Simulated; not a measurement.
Crystal: AlRh.

```
Rh Al
1.0
     2.97732    0.00000    0.00000
     0.00000    2.97732    0.00000
     0.00000    0.00000    2.97732
Rh Al
1 1
Direct
  0.50000 0.50000 0.50000
  0.00000 0.00000 0.00000
```

The cell comes from a database or a generator and needn't be the stable form of this composition.

* Program: an electronic-structure code
* Task: relaxation of cell and atoms
* Functional: HSEsol
* Potentials or basis: built-in PAW
* Cutoff: 420 eV (not typed: the program's choice for these potentials)
* k mesh: 5 × 5 × 5
* Occupations: fermi-dirac, width 0.05 eV
* Spin: no spin polarisation

At the start: volume 13.20 Å³/atom.

Q: How do energy, volume and symmetry change on relaxing?

A: It ends after 5 steps and the volume is 12.82 Å³/atom (-2.9 %); space group Pm-3m (No. 221, to 0.05 Å).

The path:
```tsv
step	energy change (eV)	largest force (eV/Å)	volume (Å³)
1	0.0000	0.0000	26.39
2	-0.0150	0.0000	25.49
3	-0.0155	0.0000	25.64
4	-0.0155	0.0000	25.63
5	-0.0151	0.0000	25.63
```

Final structure:
```xyz
2
Lattice="2.9485 0.0000 0.0000 0.0000 2.9485 0.0000 0.0000 0.0000 2.9485" Properties=species:S:1:pos:R:3 pbc="T T T"
Rh    1.4742    1.4742    1.4742
Al    0.0000    0.0000    0.0000
```

Caveat: the k mesh is coarse (spacing up to 0.42 Å⁻¹), so the values aren't converged, least of all with exact exchange; the plane-wave basis is chosen anew once the cell has moved, so the energies of steps on either side of that aren't comparable; the PAW data sets come from PBE, with cores solved anew for the run's functional, which leaves a small shift of forces and pressure.

Cost: a run of the HSEsol cell relaxation behind this (2 atoms in its input) took 49 s of wall time on 2 threads of Arm Neoverse N1, with a peak memory of 0.69 GiB. Command: `dft run input.yaml --threads 2 --pin off --max-ram 5632MiB --backend cpu --events-out ev --progress --plain --runs-dir out`. The host was shared, and the program was a development build.
